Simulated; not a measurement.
Runs of the program on BiTe3. It takes space group R3m (No. 160, trigonal). Conventional cell: a = 4.317 Å, b = 4.317 Å, c = 24.875 Å, α = 90.00°, β = 90.00°, γ = 120.00°. Bi (site symmetry 3m) has 6 Te at 3.18 to 3.22 Å as nearest neighbours. Te (site symmetry 3m) is surrounded by 3 Bi at 3.18 Å and 3 Te at 3.27 Å. Te (site symmetry 3m) is surrounded by 3 Bi at 3.22 Å and 3 Te at 3.30 Å. Te (site symmetry 3m) is surrounded by 6 Te at 3.27 to 3.30 Å. The cell comes from a database or a generator and needn't be the stable form of this composition.

| task | level | points for each segment of the path | gap on the mesh (eV) | pressure (GPa) | largest force (eV/Å) |
| --- | --- | --- | --- | --- | --- |
| band structure | RPBE | 14 | none | 1.2 | 0.15 |
| band structure | BLYP | 14 | none | 3.8 | 0.20 |
| band structure | HSE06 | 4 | none | -2.0 | (a) |
| band structure | PBEsol | 14 | none | -2.6 | 0.17 |
| single point | PBE0 | - | none | (b) | 0.25 |

Alike in all rows: potentials or basis built-in PAW; no spin polarisation; cell as given; k mesh 4 × 4 × 4; cutoff (eV) 420; smearing fermi-dirac 0.05 eV; the mesh is coarse, so values aren't converged.

**Question.** Fill in the values left out.

**Answer.** (a) 0.24; (b) -2.2.

Caveats: all runs use coarse meshes; spin-orbit coupling is left out, which moves the levels of the heavy elements; the PAW data sets come from PBE, with cores solved anew for the run's functional, which leaves a small shift of forces and pressure; the thresholds are loose for stress (some runs).

A k mesh can miss the band edges, and the runs leave out spin-orbit coupling on Bi, Te.

A gap of «none» marks a metal or a gap under the smearing width.

Runs at the PBE level aren't shown here.

Wall-clock times with 4 atoms in the input: PBEsol band structure, 14 s; RPBE band structure, 14 s; BLYP band structure, 14 s; PBE0 single point, 94 s; HSE06 band structure, 9.4 min. They ran on 2 threads of Intel Xeon Platinum 8375C (Ice Lake). Launch command: `dft run input.yaml --threads 2 --pin off --max-ram 5632MiB --backend cpu --events-out ev --progress --plain --runs-dir out`. The times give a sense of scale, and aren't a controlled comparison. The hosts were shared, and the program was a development build.
